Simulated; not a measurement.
# How far is PAW off for LaMg₃?

```yaml
crystal:
  lattice:
    - [-2.64044, 2.64044, 3.74527]
    - [2.64044, -2.64044, 3.74527]
    - [2.64044, 2.64044, -3.74527]
  atoms:
    - { symbol: La, position: [0.00000, 0.00000, 0.00000] }
    - { symbol: Mg, position: [0.50000, 0.50000, 0.00000] }
    - { symbol: Mg, position: [0.25000, 0.75000, 0.50000] }
    - { symbol: Mg, position: [0.75000, 0.25000, 0.50000] }
```

Atom numbers follow the list: La1, Mg2, Mg3, Mg4.

The conventional cell has a = 5.281 Å, b = 5.281 Å, c = 7.491 Å, α = 90.00°, β = 90.00°, γ = 90.00°. La (atom 1) has 8 Mg at 3.24 Å as nearest neighbours. Mg (atom 2) is surrounded by 8 Mg at 3.24 Å. Mg (atom 3) has 4 La at 3.24 Å and 4 Mg at 3.24 Å as nearest neighbours.

The cell is the one relaxed in the Materials Project (mp-2306), not relaxed further here; entries there can be hypothetical.

No spin–orbit coupling, which matters for the heavy atoms here.

Methods: DFT, LDA, PAW with the program's default frozen-core files, scalar-relativistic; DFT, LDA, all-electron PAW with datasets made for the crystal, scalar-relativistic; DFT, LDA, all-electron LAPW, scalar-relativistic.

For PAW: a Γ-centred 9×9×9 k mesh, Fermi–Dirac smearing of 0.05 eV, cutoff 420 eV, no spin polarisation; the PAW files were made with PBE, and the program remakes their frozen cores for this functional. The crystal-made all-electron datasets (AE datasets) take a cutoff of 240 eV at this cell. LAPW targets a basis error of 1 meV/atom. The runs share mesh, smearing and spin set-up. Plane-wave (PAW) pressures include the program's estimate of the Pulay term.

Stress and pressure are positive in compression.

Levels count from the Fermi level.

```tsv
quantity	PAW	AE datasets	LAPW
pressure (GPa)	-2.16	-2.13	-2.13
stress xx (GPa)	-2.13	-2.11	-2.10
stress zz (GPa)	-2.21	-2.19	-2.19
highest filled level at P (eV)	-1.651	-1.651	-1.651
lowest empty level at P (eV)	0.673	0.676	0.676
highest filled level at N (eV)	-0.957	-0.959	-0.959
lowest empty level at N (eV)	0.574	0.582	0.582
highest filled level at X (eV)	-0.243	-0.242	-0.242
lowest empty level at X (eV)	0.859	0.859	0.858
```

PAW's pressure differs from the LAPW value by -0.03 GPa. Datasets made for the crystal and LAPW share parts of one code, so their agreement isn't an independent check.

Cost: 3 timed runs behind this (inputs of 4 atoms) took 21 to 25 s of wall time each, on one thread of Intel Xeon 6975P-C (Granite Rapids). Launch command: `dft run input.yaml --threads 1 --pin off --max-ram 4096MiB --backend cpu --events-out ev --progress --plain --runs-dir out`. The hosts were shared with other jobs. The program was a development build.
